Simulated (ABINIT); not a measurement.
# MnRh (P1) in ABINIT: single point with PBEsol

Aim: the single point of MnRh with PBEsol.

All numbers are computed with ABINIT 10.8.3 (patched build); they aren't measurements. Logs are shortened: lines on timing, memory, paths and dates and some standing lists are left out, and cuts for length are marked. The log counts tension as positive stress, the text compression.

## 1. The cell of the first run

The typed cell holds 2 atoms: a = 3.044 Å, b = 3.044 Å, c = 3.044 Å, α = 90.00°, β = 90.00°, γ = 90.00°.

## 2. Single point, PBEsol, collinear spin, ferromagnetic start (atoms moved at random, drawn with an rms of 0.05 Å)

Input file run.abi:

```
# Pseudopotentials
pp_dirpath "./"
pseudos "Rh.GGA_PBE-JTH.xml, Mn.GGA_PBE-JTH.xml"

# Structure
acell 3.044 3.044 3.044 Angstrom
rprim
     1.0000000000     0.0000000000     0.0000000000
     0.0000000000     1.0000000000     0.0000000000
     0.0000000000     0.0000000000     1.0000000000
ntypat 2
znucl 45 25
natom 2
typat 1 2
xred
     0.5172450000     0.4890640000     0.5112090000
    -0.0043810000    -0.0156150000     0.0104210000
chkprim 0
chksymtnons 0
tolsym 1.0e-6

# Plane-wave basis
ecut 707.496042 eV
pawecutdg 48.0
pawxcdev 0

# k points
kptopt 1
ngkpt 9 9 9
nshiftk 1
shiftk 0.0 0.0 0.0

# Exchange and correlation
ixc -116133

# Bands and occupations
nband 22
occopt 3
tsmear 0.00183747

# Spin
nsppol 2
spinat
     0.0000000000     0.0000000000     0.6000000000
     0.0000000000     0.0000000000     4.0000000000

# SCF cycle
nstep 100
tolvrs 1.0e-9

# Output
iomode 3
prtwf 0
prtden 0
prteig 0
prtebands 0
enunit 2
```

Potentials or basis: JTH PAW PBE v2.0.

The run is started by

```bash
> abinit run.abi > log 2>&1
```

run.abo:

```text
.Version 10.8.3 of ABINIT
 Symmetries : space group P1 (#  1); Bravais aP (primitive triclinic)
================================================================================
 Values of the parameters that define the memory need of the present run
     intxc =       0    ionmov =       0      iscf =      17    lmnmax =      18
     lnmax =       6     mgfft =      30  mpssoang =       3    mqgrid =    3001
     natom =       2  nloc_mem =       2    nspden =       2   nspinor =       1
    nsppol =       2      nsym =       1    n1xccc =       1    ntypat =       2
    occopt =       3   xclevel =       2
       mpw =        1223          nfft =       27000          nkpt =         365
 PAW method is used; the additional fine FFT grid is defined by:
   mgfftf=        36    nfftf =     46656
================================================================================
================================================================================

--------------------------------------------------------------------------------
------------- Echo of variables that govern the present computation ------------
--------------------------------------------------------------------------------
 -outvars: echo values of preprocessed input variables --------
            acell      5.7523263273E+00  5.7523263273E+00  5.7523263273E+00 Bohr
              amu      1.02905500E+02  5.49380500E+01
          chkprim           0
      chksymtnons           0
             ecut      2.60000000E+01 Hartree
           enunit           2
                       outvar_i_n : Printing only first  50 k-points.
              ixc     -116133
                       outvar_i_n : Printing only first  50 k-points.
         kptrlatt        9    0    0      0    9    0      0    0    9
          kptrlen      5.17709369E+01
            natom           2
            nband          22
            ngfft          30      30      30
          ngfftdg          36      36      36
             nkpt         365
           nspden           2
           nsppol           2
            nstep         100
             nsym           1
           ntypat           2
                       prtocc : prtvol=0, do not print more k-points.
                       1.000000  1.000000  1.000000  1.000000  1.000000  1.000000
                       1.000000  1.000000  1.000000  1.000000  1.000000  1.000000
                       1.000000  1.000000  1.000000  1.000000  0.000000  0.000000
                       0.000000  0.000000  0.000000  0.000000
                       1.000000  1.000000  1.000000  1.000000  1.000000  1.000000
                       1.000000  1.000000  1.000000  1.000000  1.000000  1.000000
                       1.000000  1.000000  1.000000  1.000000  0.000000  0.000000
                       0.000000  0.000000  0.000000  0.000000
                       1.000000  1.000000  1.000000  1.000000  1.000000  1.000000
                       1.000000  1.000000  1.000000  1.000000  1.000000  1.000000
                       1.000000  1.000000  1.000000  1.000000  0.000000  0.000000
                       0.000000  0.000000  0.000000  0.000000
                       1.000000  1.000000  1.000000  1.000000  1.000000  1.000000
                       1.000000  1.000000  1.000000  1.000000  1.000000  1.000000
                       1.000000  1.000000  1.000000  1.000000  0.000000  0.000000
                       0.000000  0.000000  0.000000  0.000000
                       1.000000  1.000000  1.000000  1.000000  1.000000  1.000000
[... 168 lines left out ...]
                       1.000000  1.000000  1.000000  1.000000  1.000000  1.000000
                       1.000000  1.000000  1.000000  1.000000  0.000000  0.000000
                       0.000000  0.000000  0.000000  0.000000
                       1.000000  1.000000  1.000000  1.000000  1.000000  1.000000
                       1.000000  1.000000  1.000000  1.000000  1.000000  1.000000
                       1.000000  1.000000  1.000000  1.000000  0.000000  0.000000
                       0.000000  0.000000  0.000000  0.000000
                       1.000000  1.000000  1.000000  1.000000  1.000000  1.000000
                       1.000000  1.000000  1.000000  1.000000  1.000000  1.000000
                       1.000000  1.000000  1.000000  1.000000  0.000000  0.000000
                       0.000000  0.000000  0.000000  0.000000
                       1.000000  1.000000  1.000000  1.000000  1.000000  1.000000
                       1.000000  1.000000  1.000000  1.000000  1.000000  1.000000
                       1.000000  1.000000  1.000000  1.000000  0.000000  0.000000
                       0.000000  0.000000  0.000000  0.000000
                       prtocc : prtvol=0, do not print more k-points.
           occopt           3
        pawecutdg      4.80000000E+01 Hartree
         pawxcdev           0
           prtden           0
        prtebands           0
[... 151 lines left out ...]
 ------------------------------------------------------------------------------------------------------------
  Sum:                15.944786    12.045372     27.990158     3.899413
 Total magnetization (from the atomic spheres):                3.899413
 Total magnetization (exact up - dn):                          4.075683

================================================================================

 ----iterations are completed or convergence reached----

 Mean square residual over all n,k,spin=   76.189E-09; max=  24.175E-05
 reduced coordinates (array xred) for    2 atoms
       0.517245000000      0.489064000000      0.511209000000
      -0.004381000000     -0.015615000000      0.010421000000
 rms dE/dt=  2.4517E-02; max dE/dt=  4.0745E-02; dE/dt below (all hartree)
    1       0.040744663309      0.008745916846      0.001733598519
    2      -0.042258264315     -0.008928091456     -0.001170828505

 cartesian coordinates (angstrom) at end:
    1      1.57449378000000     1.48871081600000     1.55612019600000
    2     -0.01333576400000    -0.04753206000000     0.03172152400000

 cartesian forces (hartree/bohr) at end:
    1     -0.00721472695588    -0.00153624875368    -0.00025245673307
    2      0.00721472695588     0.00153624875368     0.00025245673307
 frms,max,avg= 4.2613018E-03 7.2147270E-03   1.316E-04  1.583E-05 -4.892E-05 h/b

 cartesian forces (eV/Angstrom) at end:
    1     -0.37099617660000    -0.07899708712587    -0.01298184717149
    2      0.37099617660000     0.07899708712587     0.01298184717149
 frms,max,avg= 2.1912495E-01 3.7099618E-01   6.765E-03  8.143E-04 -2.515E-03 e/A
 length scales=  5.752326327263  5.752326327263  5.752326327263 bohr
              =  3.044000000000  3.044000000000  3.044000000000 angstroms
 Fermi (or HOMO) energy (hartree) =   0.42363   Average Vxc (hartree)=  -0.46412
 Magnetization (Bohr magneton)=  4.07567701E+00
 Total spin up =  1.80378385E+01   Total spin down =  1.39621615E+01
 Eigenvalues (hartree) for nkpt= 365  k points, SPIN UP:
 kpt#   1, nband= 22, wtk=  0.00137, kpt=  0.0000  0.0000  0.0000 (reduced coord)
  -2.53983   -2.45826   -1.39439   -1.39437   -1.39436   -1.27731   -1.27730   -1.27721
   0.13255    0.23076    0.23144    0.32617    0.32698    0.32700    0.38297    0.38400
   0.43340    0.43341    0.43436    0.73530    0.73536    0.73662
      occupation numbers for kpt#   1
   1.00000    1.00000    1.00000    1.00000    1.00000    1.00000    1.00000    1.00000
   1.00000    1.00000    1.00000    1.00000    1.00000    1.00000    1.00000    1.00000
   0.00489    0.00486    0.00292    0.00000    0.00000    0.00000
 prteigrs : prtvol=0 or 1, do not print more k-points.

 Eigenvalues (hartree) for nkpt= 365  k points, SPIN DOWN:
 kpt#   1, nband= 22, wtk=  0.00137, kpt=  0.0000  0.0000  0.0000 (reduced coord)
  -2.44302   -2.40086   -1.26680   -1.26679   -1.26651   -1.25308   -1.25308   -1.25305
   0.14989    0.26881    0.26937    0.37025    0.37118    0.37118    0.48190    0.48316
   0.51758    0.51760    0.51815    0.75614    0.75621    0.75782
      occupation numbers for kpt#   1
   1.00000    1.00000    1.00000    1.00000    1.00000    1.00000    1.00000    1.00000
   1.00000    1.00000    1.00000    1.00000    1.00000    1.00000    0.00000    0.00000
   0.00000    0.00000    0.00000    0.00000    0.00000    0.00000
 prteigrs : prtvol=0 or 1, do not print more k-points.

 Fermi (or HOMO) energy (eV) =  11.52766   Average Vxc (eV)= -12.62930
 Eigenvalues (   eV  ) for nkpt= 365  k points, SPIN UP:
 kpt#   1, nband= 22, wtk=  0.00137, kpt=  0.0000  0.0000  0.0000 (reduced coord)
 -69.11222  -66.89271  -37.94338  -37.94267  -37.94260  -34.75745  -34.75724  -34.75477
   3.60696    6.27918    6.29781    8.87554    8.89750    8.89802   10.42110   10.44927
  11.79348   11.79379   11.81941   20.00850   20.01015   20.04455
 prteigrs : prtvol=0 or 1, do not print more k-points.

 Eigenvalues (   eV  ) for nkpt= 365  k points, SPIN DOWN:
 kpt#   1, nband= 22, wtk=  0.00137, kpt=  0.0000  0.0000  0.0000 (reduced coord)
 -66.47789  -65.33062  -34.47147  -34.47109  -34.46352  -34.09811  -34.09808  -34.09725
   4.07884    7.31464    7.32992   10.07509   10.10023   10.10045   13.11326   13.14754
  14.08399   14.08452   14.09968   20.57549   20.57756   20.62136
 prteigrs : prtvol=0 or 1, do not print more k-points.

--- !EnergyTerms
iteration_state     : {dtset: 1, }
comment             : Components of total free energy in Hartree
kinetic             :  2.76431081805458E+01
hartree             :  4.12330761345456E+01
xc                  : -8.76482155995154E+00
Ewald energy        : -1.62267849270768E+02
psp_core            :  8.71869215021604E+00
local_psp           : -1.35038454694975E+02
PAW spherical_terms :  1.23212289687281E+01
internal            : -2.16155020091659E+02
'-kT*entropy'       : -5.98142437893650E-04
total_energy        : -2.16155618234096E+02
total_energy_eV     : -5.88189401700681E+03
...

--- !EnergyTermsDC
iteration_state     : {dtset: 1, }
comment             : '"Double-counting" decomposition of free energy'
band_energy         : -2.02039448355706E+01
Ewald energy        : -1.62267849270768E+02
psp_core            :  8.71869215021604E+00
xc_dc               : -3.85316943044976E+01
PAW spherical_terms : -3.87022562612792E+00
internal            : -2.16155021886748E+02
'-kT*entropy'       : -5.98142437893650E-04
total_energy_dc     : -2.16155620029186E+02
total_energy_dc_eV  : -5.88189406585368E+03
...

--- !EnergyTermsWithPAWCore
iteration_state     : {dtset: 1, }
comment             : 'Components of total free energy, including PAW core contributions'
Total energy        : -5.93957020416293E+03
Total energy DC     : -5.93957020595802E+03
Total energy (eV)   : -1.61623938960598E+05
Total energy DC (eV): -1.61623939009445E+05
...

 Cartesian components of stress tensor (hartree/bohr^3)
  sigma(1 1)=  3.28922296E-04  sigma(3 2)= -1.50039236E-07
  sigma(2 2)=  3.18613778E-04  sigma(3 1)= -6.85702256E-07
  sigma(3 3)=  3.18528422E-04  sigma(2 1)= -2.40673918E-06

-Cartesian components of stress tensor (GPa)         [Pressure= -9.4742E+00 GPa]
- sigma(1 1)=  9.67722805E+00  sigma(3 2)= -4.41430673E-03
- sigma(2 2)=  9.37394097E+00  sigma(3 1)= -2.01740569E-02
- sigma(3 3)=  9.37142973E+00  sigma(2 1)= -7.08087114E-02

== END DATASET(S) ==============================================================
================================================================================

 -outvars: echo values of variables after computation  --------
            acell      5.7523263273E+00  5.7523263273E+00  5.7523263273E+00 Bohr
           etotal     -2.1615562003E+02
            fcart     -7.2147269559E-03 -1.5362487537E-03 -2.5245673307E-04
                       7.2147269559E-03  1.5362487537E-03  2.5245673307E-04
           strten      3.2892229599E-04  3.1861377756E-04  3.1852842238E-04
                      -1.5003923600E-07 -6.8570225570E-07 -2.4067391807E-06
           xangst      1.5744937800E+00  1.4887108160E+00  1.5561201960E+00
                      -1.3335764000E-02 -4.7532060000E-02  3.1721524000E-02
             xred      5.1724500000E-01  4.8906400000E-01  5.1120900000E-01
                      -4.3810000000E-03 -1.5615000000E-02  1.0421000000E-02
 Calculation completed.
```

Wall time 16 min (1 thread of Arm Neoverse V2, shared host); peak memory 0.54 GiB.

What came out:

```yaml
Free_energy: -5881.8941 eV
Pressure: -9.5 GPa
Largest_force: 0.380 eV/Å
Band_gap_on_the_k_mesh: none (metal or under the smearing width)
Net_moment: 4.08 μB per cell
Site_moments: Rh +0.51; Mn +3.39 μB
Valence_electrons_inside_the_program's_atomic_spheres: Rh 14.88; Mn 13.11
```

Forces on the atoms (eV/Å):
```
Rh  -0.371 -0.079 -0.013
Mn   0.371  0.079  0.013
```

Stress tensor (GPa, compression positive):
```
-9.68  0.07  0.02
 0.07 -9.37  0.00
 0.02  0.00 -9.37
```

Levels at points of the mesh, in eV from the Fermi level:
Spin up:
| k point | band 15 | band 16 | band 17 | band 18 | band 19 | band 20 | band 21 | band 22 |
| --- | --- | --- | --- | --- | --- | --- | --- | --- |
| (0.00, 0.00, 0.00) | -1.11 | -1.08 | 0.27 | 0.27 | 0.29 | 8.48 | 8.48 | 8.52 |
Spin down:
```tsv
k point	band 11	band 12	band 13	band 14	band 15	band 16	band 17	band 18
(0.00, 0.00, 0.00)	-4.20	-1.45	-1.43	-1.43	1.59	1.62	2.56	2.56
```

Caveat: small starting moments can end in a higher magnetic state in this program; the PAW data sets were made with another functional, which shifts forces and pressure a little.
